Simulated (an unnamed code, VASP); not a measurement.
## Two plane-wave programs on Cr

```xyz
2
Lattice="1.1485 -2.4633 0.0000 1.1485 2.4633 0.0000 0.0000 0.0000 4.0972" Properties=species:S:1:pos:R:3 pbc="T T T"
Cr    1.1485    1.8204    3.0729
Cr    1.1485   -1.8204    1.0243
```

Alike in both runs: functional r2SCAN; k mesh 20 × 20 × 10; occupations gaussian, width 0.1 eV; no spin polarisation.

The unnamed code relaxed the structure, and its values are those at the end. VASP's run is a single point on that final structure, the one shown.

|  | VASP | unnamed code |
| --- | --- | --- |
| version | VASP 6.6.1 | unnamed code |
| potentials or method | VASP PAW PBE potentials, release 64 (Cr_pv) | scalar-relativistic, plane waves, PAW |
| plane-wave cutoff (eV) | 520 | 500 |
| valence electrons in the cell | 24 | 28 |

```csv
,VASP,unnamed code,unnamed code less VASP
gap on the k mesh at the Fermi level (eV),none,none,-
pressure (GPa),0.8,0.0,-0.83
```

A gap of «none» marks a metal or a gap that the smearing closes. The two sets of potentials don't hold the same shells in valence.

Caveats: the PAW data sets were made with another functional, which shifts forces and pressure a little (VASP); the run has no spin polarisation. Spin polarisation is off, so any magnetic state and its effect on volume and gap are missing.
